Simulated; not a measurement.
A crystal relaxed with r2SCAN has space group Fm-3m (No. 225) and a = 7.278 Å.

```
atom  site       x       y       z
  Na    8c  0.2500  0.7500  0.7500
  Xx    4a  0.0000  0.0000  0.0000
```

With r2SCAN the gap is 2.67 eV and direct, at Γ. The HSE06 gap is direct at Γ: 2.89 eV. Meshes: r2SCAN 6×6×6, HSE06 4×4×4. r2SCAN's ε∞ is 3.9 in all directions.

Q: Which element is Xx?
A. Se
B. Te
C. O
D. S

A: B. Xx is Te: Na₂Te (started from an entry of an open crystallographic database). Na is surrounded by 4 Te at 3.15 Å; Te is surrounded by 8 Na at 3.15 Å.

The values are computed, spin-unpolarised, and not measurements.

Spin-orbit coupling is left out, which matters wherever the heavy atoms make up the band edges.

The meshes of the hybrids are coarse, so their gaps aren't converged to the digits shown.

Time and hardware: 8 timed runs behind this (inputs of 3 atoms) took 1.5 to 92 s of wall time each (median 6.4 s), on 2 threads of Intel Xeon Platinum 8488C (Sapphire Rapids). The hosts were shared, and the program was a development build.
